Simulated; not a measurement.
Crystal: InTe.

```
Te In
1.0
     0.00000    3.08000    3.08000
     3.08000    0.00000    3.08000
     3.08000    3.08000    0.00000
Te In
1 1
Direct
  0.50000 0.50000 0.50000
  0.00000 0.00000 0.00000
```

```yaml
Program: an electronic-structure code
Task: relaxation of cell and atoms
Functional: LDA
Potentials_or_basis: built-in PAW
Cutoff: "420 eV (not typed: the program's choice for these potentials)"
k_mesh: 8 × 8 × 8
Occupations: fermi-dirac, width 0.05 eV
Spin: no spin polarisation
```

At the start: volume 29.22 Å³/atom.

Where does the relaxation end?

It ends after 4 steps and the volume is 28.46 Å³/atom (-2.6 %); space group Fm-3m (No. 225, to 0.05 Å).

Step by step:
| step | energy change (eV) | largest force (eV/Å) | volume (Å³) |
| --- | --- | --- | --- |
| 1 | 0.0000 | 0.0000 | 58.44 |
| 2 | -0.0059 | 0.0000 | 56.28 |
| 3 | -0.0068 | 0.0000 | 56.92 |
| 4 | -0.0065 | 0.0000 | 56.92 |

Final structure:
```
Te In
1.0
     0.00000    3.05314    3.05314
     3.05314    0.00000    3.05314
     3.05314    3.05314    0.00000
Te In
1 1
Direct
  0.50000 0.50000 0.50000
  0.00000 0.00000 0.00000
```

Caveat: the plane-wave basis is chosen anew once the cell has moved, so the energies of steps on either side of that aren't comparable; the PAW data sets come from PBE, with cores solved anew for the run's functional, which leaves a small shift of forces and pressure.

Time and hardware: the LDA cell relaxation behind this (2 atoms in its input) took 3.2 s of wall time on 2 threads of Arm Neoverse V1, with a peak memory of 0.34 GiB. The command was `dft run input.yaml --threads 2 --pin off --max-ram 5632MiB --backend cpu --events-out ev --progress --plain --runs-dir out`. The host was shared, so the time is rough. The program was a development build.
